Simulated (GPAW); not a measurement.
K2Se:

```
Se K
1.0
     0.00000    3.83800    3.83800
     3.83800    0.00000    3.83800
     3.83800    3.83800    0.00000
Se K
1 2
Direct
  0.00000 0.00000 0.00000
  0.75000 0.75000 0.75000
  0.25000 0.25000 0.25000
```

Program: GPAW 26.7.0. Alike in all runs: cell as given. Hardware: 1 thread of Arm Neoverse V1 (shared host).

Question: Order these runs on this cell by their wall time, lowest first.
A. task dielectric tensor; level LDA; potentials or basis the program's PAW data sets (release 1.2.1) made for this functional, pw; spin off; k mesh 5 × 5 × 5; cutoff (eV) 450; smearing fermi-dirac 0.001 eV; response ecut 80 eV; maxiter 150; response k mesh 15 × 15 × 15; response bands 42; kernels ["RPA", "LR0.1", "Bootstrap"]
B. task band structure; level PBEsol; potentials or basis PAW data sets generated in the run's folder for this functional, pw; spin SOC, no magnetisation; k mesh 6 × 6 × 6; cutoff (eV) 600; smearing fermi-dirac 0.05 eV; maxiter 150
C. task single point; level LDA; potentials or basis the program's PAW data sets (release 1.2.1) made for this functional, pw; spin off; k mesh 5 × 5 × 5; cutoff (eV) 450; smearing fermi-dirac 0.05 eV; maxiter 120

Answer: C (12 s), B (170 s), A (580 s).

Caveats: the long-wavelength limit can be off by a per cent or two (some runs); spin-orbit coupling was added after a scalar SCF, so levels and gaps hold it while energy, forces, pressure and moments don't (some runs).
